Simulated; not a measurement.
# Zone-centre phonons of BP at 11 GPa: input and output

Theory: DFT PBE, scalar-relativistic, plane waves, PAW.

Launched with:
```bash
dft run input.yaml --threads 1 --pin off --max-ram 3072MiB --backend cpu --events-out ev --progress --plain --runs-dir out
```

Input (bare energies are in eV):
```yaml
crystal:
  lattice:
    - [3.1351483386, 0.0, 0.0]
    - [-1.5675741693, 2.7151181058, 0.0]
    - [0.0, 0.0, 5.2025520406]
  atoms:
    - { symbol: B, position: [0.6666666667, 0.3333333333, 0.5005822362] }
    - { symbol: B, position: [0.3333333333, 0.6666666667, 0.0005822362] }
    - { symbol: P, position: [0.6666666667, 0.3333333333, 0.8744177638] }
    - { symbol: P, position: [0.3333333333, 0.6666666667, 0.3744177638] }
basis:
  ecutwfc: 420
kpoints:
  mp_grid: { grid: [12, 12, 6] }
hamiltonian:
  xc: pbe
scf:
  occupations: { method: fixed }
output:
  eigenvalues: true
phonons:
  method: dfpt
  dielectric: true
  rigid_motions: translations
  eigenvectors: true
```

Results section of the output:
```
--- Phonons (Γ-DFPT): 4 representative perturbations + reference, on 242 of 864 k-points (Σ response iterations 12) ---
  k mesh reduced under 2 symmetry operations, with k and −k counted as one. Each operation leaves every solved perturbation unchanged. A smaller set is not considered because the run solves the response ...
  ASR residual: 1.965e-5 → 0.000e0 eV/Å²; symmetrization residual: 2.563e-6 eV/Å²
  ASR residual per site (eV/Å²): 1.96e-5 1.96e-5 1.32e-5 1.32e-5
  Γ frequencies (cm⁻¹): 0.00 0.00 0.00 210.72 210.72 538.31 803.55 810.24 810.24 836.78 845.56 845.56
  ε∞ (high-frequency dielectric tensor):
        8.939874     0.000000    -0.000000
        0.000000     8.939874    -0.000000
        0.000000     0.000000     9.423342
  ε⁰ (static dielectric tensor: ions relaxed, cell fixed):
        9.134344    -0.000000    -0.000000
       -0.000000     9.134344     0.000000
        0.000000     0.000000     9.627121
  ε⁰ − ε∞ (ionic part):
        0.194470    -0.000000    -0.000000
       -0.000000     0.194470     0.000000
       -0.000000     0.000000     0.203779
  softest optical mode at Γ: 210.72 cm⁻¹; the repairs (sum rule, projections) moved no ω² at Γ by more than (1.13 cm⁻¹)²
  Born effective charges Z* (e; rows j = field, columns β = displacement):
    site 0:
        -0.70808    0.00000   -0.00000
        -0.00000   -0.70808    0.00000
        -0.00000   -0.00000   -0.71731
    site 1:
        -0.70808   -0.00000    0.00000
        -0.00000   -0.70808   -0.00000
         0.00000   -0.00000   -0.71731
    site 2:
         0.70808   -0.00000    0.00000
         0.00000    0.70808   -0.00000
         0.00000   -0.00000    0.71731
    site 3:
         0.70808    0.00000   -0.00000
         0.00000    0.70808   -0.00000
        -0.00000    0.00000    0.71731
  Z* charge neutrality: 2.218e-3 e pre-enforcement
  solved inside a basis spanned on kpoints, on 12×12×6 k-points, its susceptibility summed on 18×18×10: ε∞ is read to err by 3.1e-2, Z* by 6.6e-3 e (field_mesh: kpoints solves on kpoints); Z* is corrected for ...
  optical modes at Γ without the LO–TO term, one row a degenerate level:
      ω (cm⁻¹) modes IR ((D/Å)²/amu)
        210.72      2             0.0000
        538.31      1             0.0000
        803.55      1             0.0000
        810.24      2             0.0000
        836.78      1             2.9627
        845.56      2             5.7739
  optical modes at Γ + LO–TO along q̂ = [1.0000, 0.0000, 0.0000]:
      ω (cm⁻¹) modes IR ((D/Å)²/amu)
        210.72      2             0.0000
        538.31      1             0.0000
        803.55      1             0.0000
        810.24      2             0.0000
        836.78      1             2.9627
        845.56      1             2.8870
        854.70      1             2.8870
  optical modes at Γ + LO–TO along q̂ = [0.0000, 1.0000, 0.0000]:
      ω (cm⁻¹) modes IR ((D/Å)²/amu)
        210.72      2             0.0000
        538.31      1             0.0000
        803.55      1             0.0000
        810.24      2             0.0000
        836.78      1             2.9627
        845.56      1             2.8870
        854.70      1             2.8870
  optical modes at Γ + LO–TO along q̂ = [0.0000, 0.0000, 1.0000]:
      ω (cm⁻¹) modes IR ((D/Å)²/amu)
        210.72      2             0.0000
        538.31      1             0.0000
        803.55      1             0.0000
        810.24      2             0.0000
        845.56      2             5.7739
        845.78      1             2.9627
```

Time: 55 s on 1 thread of AMD EPYC 9R45 96-Core Processor (Zen 5), with other jobs on the host, peak memory 0.88 GiB.

Other phases may be more stable at this pressure. The run warned that the force constants aren't converged on this k mesh, so the frequencies and all that is formed from them are rough. The bands were filled as in an insulator; under compression the gap may have closed between mesh points.

This wurtzite form isn't the usual stable structure of the compound at low pressure.